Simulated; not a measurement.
Infrared modes and screening in Sr₂H₃I (P-3m1)

Perturbation theory with PBEsol on the PBEsol cell, ground state and force constants on a 6×6×4 mesh. No spin polarisation and no zero-point or thermal motion.

The symmetry is P-3m1 (No. 164, trigonal); conventional cell a = 4.175 Å, c = 7.524 Å, 18.93 Å³ an atom. Sr has 7 H at 2.43–2.76 Å and 3 I at 3.41 Å; H has 6 Sr at 2.76 Å; H has 4 Sr at 2.43–2.44 Å and 3 I at 3.60 Å; I has 6 Sr at 3.41 Å and 6 H at 3.60 Å.

```
Sr H I
1.0
     4.17474    0.00000    0.00000
    -2.08737    3.61543    0.00000
     0.00000    0.00000    7.52434
Sr H I
2 3 1
Direct
  0.66667 0.33333 0.68001
  0.33333 0.66667 0.31999
  0.00000 0.00000 0.50000
  0.66667 0.33333 0.35586
  0.33333 0.66667 0.64414
  0.00000 0.00000 0.00000
```

Optical modes without the longitudinal term:
```csv
ω (cm⁻¹),degeneracy,"IR intensity, summed over the level ((D/Å)²/amu)"
76,2,0.93
96,2,0.00
107,1,1.23
168,1,0.00
490,2,143.93
634,1,16.34
793,1,48.83
796,1,0.00
919,2,0.00
953,2,40.18
```

The zone-centre optical frequencies run from 76 to 953 cm⁻¹, none imaginary (the rest of the zone wasn't tested). With the long-range field the highest mode reaches 1012 cm⁻¹. By the program's warning the force constants, and with them frequencies and ε⁰, aren't converged on this mesh. Of the real levels 6 are infrared active, the strongest at 490 cm⁻¹.

The electronic dielectric tensor ε∞ is 4.96 along x and y, 4.67 along z. With the ions relaxed, ε⁰ is 12.5 along x and y, 8.9 along z. Born charges, averaged over directions: Sr +2.21, H -1.17 to -1.04, I -1.17 e.

For comparison, on the r2SCAN cell the mean ε∞ is 4.18 with r2SCAN (ground state on 6×6×4; least gap 2.65 eV in its run on 12×12×4 and the special points), 4.56 with PBE (ground state on 6×6×4; least gap 2.12 eV in its run on 12×12×4 and the special points).

Spin-orbit coupling is left out, which matters wherever the heavy atoms make up the band edges.

Timing: 8 timed runs behind this needed 4.6 to 98 s of wall time each (median 11 s), on 4 threads of Arm Neoverse V2. For example: PBE relaxation (6 atoms), 4.6 s; PBE band structure (6 atoms), 4.9 s; PBEsol relaxation (6 atoms), 7.3 s; r2SCAN single point (6 atoms), 8.5 s; r2SCAN relaxation (6 atoms), 14 s; PBEsol phonon run, 64 s. Launch command: `dft run input.yaml --threads 4 --pin off --max-ram 5529MiB --backend cpu --events-out ev --progress --plain --runs-dir out`. Each time covers all that its run computed. The hosts were shared, so the times are rough. The program was a development build.
